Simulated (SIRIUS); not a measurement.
This SIRIUS 7.10.0 run on Zr needs a look.

Contents of sirius.json:

```json
{
  "control": {
    "processing_unit": "cpu",
    "verbosity": 2,
    "num_bands_to_print": 13,
    "print_forces": true,
    "print_stress": true
  },
  "parameters": {
    "electronic_structure_method": "pseudopotential",
    "xc_functionals": ["XC_GGA_X_PBE", "XC_GGA_C_PBE"],
    "gk_cutoff": 8.2,
    "pw_cutoff": 16.4,
    "ngridk": [10, 10, 10],
    "shiftk": [0, 0, 0],
    "smearing": "fermi_dirac",
    "smearing_width": 0.0018374661,
    "num_bands": 13,
    "num_mag_dims": 0,
    "num_dft_iter": 3,
    "energy_tol": 1e-08,
    "density_tol": 1e-06
  },
  "iterative_solver": {
    "type": "davidson",
    "min_tolerance": 1e-09,
    "tolerance_scale": [0.1, 0.25]
  },
  "mixer": {
    "type": "anderson",
    "beta": 0.7,
    "max_history": 8
  },
  "settings": {
    "tol_ne": 1e-10,
    "pseudo_grid_cutoff": 6.5
  },
  "unit_cell": {
    "lattice_vectors": [
      [-0.57735026919, 0.57735026919, 0.57735026919],
      [0.57735026919, -0.57735026919, 0.57735026919],
      [0.57735026919, 0.57735026919, -0.57735026919]
    ],
    "lattice_vectors_scale": 5.924314005,
    "atom_coordinate_units": "lattice",
    "atom_types": ["Zr"],
    "atom_files": {
      "Zr": "Zr.json"
    },
    "atoms": {
      "Zr": [
        [0.0, 0.0, 0.0]
      ]
    }
  }
}
```

Potentials or basis: PseudoDojo 0.4.1 PBE standard (scalar relativistic).

Run with:

```sh
$ upf_to_json Zr.upf
$ OMP_NUM_THREADS=1 sirius.scf --input=sirius.json --output=out.json --task=0
```

Output:

```text
[info] SIRIUS version : 7.10.0
[info] number of MPI ranks           : 1
[info] MPI grid                      : 1 1
[info] maximum number of OMP threads : 1
[fft] FFT context for density and potential
[fft] =====================================
[fft]   comm size                             : 1
[fft]   plane wave cutoff                     : 16.4
[fft]   grid size                             : 36 36 36   total : 46656
[fft]   grid limits                           : -17 18   -17 18   -17 18
[fft]   number of G-vectors within the cutoff : 5997
[fft]   local number of G-vectors             : 5997
[fft]   number of G-shells                    : 333
[fft] FFT context for coarse grid
[fft] =====================================
[fft]   comm size                             : 1
[fft]   plane wave cutoff                     : 16.4
[... 295 lines left out ...]
[ground_state] === stress_xc ===
[ground_state] -2996.103525    0.000000    0.000000
[ground_state]     0.000000-2996.103525    0.000000
[ground_state]     0.000000    0.000000-2996.103525
[ground_state] === stress_core ===
[ground_state]  7784.378920   -0.000000   -0.000000
[ground_state]    -0.000000 7784.378920   -0.000000
[ground_state]    -0.000000   -0.000000 7784.378920
[ground_state] === stress_nonloc ===
[ground_state] -13523.994501    0.000000    0.000000
[ground_state]     0.000000-13523.994501    0.000000
[ground_state]     0.000000    0.000000-13523.994501
[ground_state] === stress_us_nl ===
[ground_state] -13523.994501    0.000000    0.000000
[ground_state]     0.000000-13523.994501    0.000000
[ground_state]     0.000000    0.000000-13523.994501
[ground_state] === stress_total ===
[ground_state]    32.215759   -0.000000    0.000000
[ground_state]    -0.000000   32.215759    0.000000
[ground_state]     0.000000    0.000000   32.215759
[ground_state] ==== total Forces in Ha/bohr =====
[ground_state] atom:    0, force:       0.0000000      0.0000000      0.0000000
[ground_state] ==== ultrasoft contribution from Qij =====
[ground_state] atom:    0, force:       0.0000000      0.0000000      0.0000000
[ground_state] ==== non-local contribution from Beta-projector =====
[ground_state] atom:    0, force:       0.0000000      0.0000000      0.0000000
[ground_state] ==== contribution from local potential =====
[ground_state] atom:    0, force:       0.0000000      0.0000000      0.0000000
[ground_state] ==== contribution from core density =====
[ground_state] atom:    0, force:       0.0000000      0.0000000      0.0000000
[ground_state] ==== Ewald forces from ions =====
[ground_state] atom:    0, force:       0.0000000      0.0000000      0.0000000
[~DFT_ground_state] local op. applied: 5121
[~DFT_ground_state] evp. work count: 1516.06
[~DFT_ground_state] number of iterative solver steps: 465
```

**Question.** Diagnose the run.

**Answer.** No converged result was reached. The input holds a flaw that was put in on purpose: too few SCF cycles (parameters.num_dft_iter = 3).

Cost: of two timed runs behind this (1 unconverged or failed), the shorter lasted 7.9 s of wall time and the longer 13 s, on one thread of Arm Neoverse V1 or Arm Neoverse V2. The hosts were shared with other jobs.
